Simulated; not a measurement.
# SrLa2S4 — La-139 nuclear quadrupole resonance

Cell: a Materials Project structure (computed, not necessarily an observed phase), atoms as given.

```cif
data_SrLa2S4
_symmetry_space_group_name_H-M 'I-42d'
_symmetry_Int_Tables_number 122
_cell_length_a 8.8231
_cell_length_b 8.8231
_cell_length_c 8.7856
_cell_angle_alpha 90.000
_cell_angle_beta 90.000
_cell_angle_gamma 90.000
loop_
_atom_site_label
_atom_site_type_symbol
_atom_site_symmetry_multiplicity
_atom_site_Wyckoff_symbol
_atom_site_fract_x
_atom_site_fract_y
_atom_site_fract_z
Sr Sr 4 b 0.0000 0.0000 0.5000
La La 8 d 0.7500 0.1294 0.8750
S S 16 e 0.1747 0.9256 0.1923
```

One atom of each set is listed; the run and its k-mesh use a cell of 14 atoms with edges of 7.63, 7.63, 7.63 Å.

Method: Kohn–Sham DFT, r2SCAN, plane waves and PAW, scalar-relativistic, 500 eV cutoff, Γ-centred 5×5×5 k-points, Fermi–Dirac smearing 0.02 eV.

La-139: I = 7/2, Q = 206.0 mb (year-2017 value). Static lattice, zero field.

Problem. Predict the zero-field La-139 lines of each site.

Solution. For I = 7/2 and η = 0 the lines are |C_Q|/14 times 1, 2 and 3; η shifts the lowest up most. At large η the states mix, and weaker lines appear at sums of the main ones; lines under 5 % of the strongest are left out.

| site | atoms | V_zz (10²¹ V/m²) | C_Q (MHz) | η | line frequencies (MHz) |
| --- | --- | --- | --- | --- | --- |
| La | 4 | 7.57 | 37.7 | 0.55 | 4.75, 4.94, 7.82, 9.69 |

Without spin–orbit coupling (the program notes it for La) the gradients can shift by some per cent, and by up to a factor of two, as the program warns.

Time and hardware: the run behind this (14 atoms in its input) took 3.7 min (wall time) on one thread of Arm Neoverse V1. The command was `dft run input.yaml --threads 1 --pin off --max-ram 2560MiB --backend cpu --events-out ev --progress --plain --runs-dir out`. The host was shared, so the time is rough. The program was a development build.
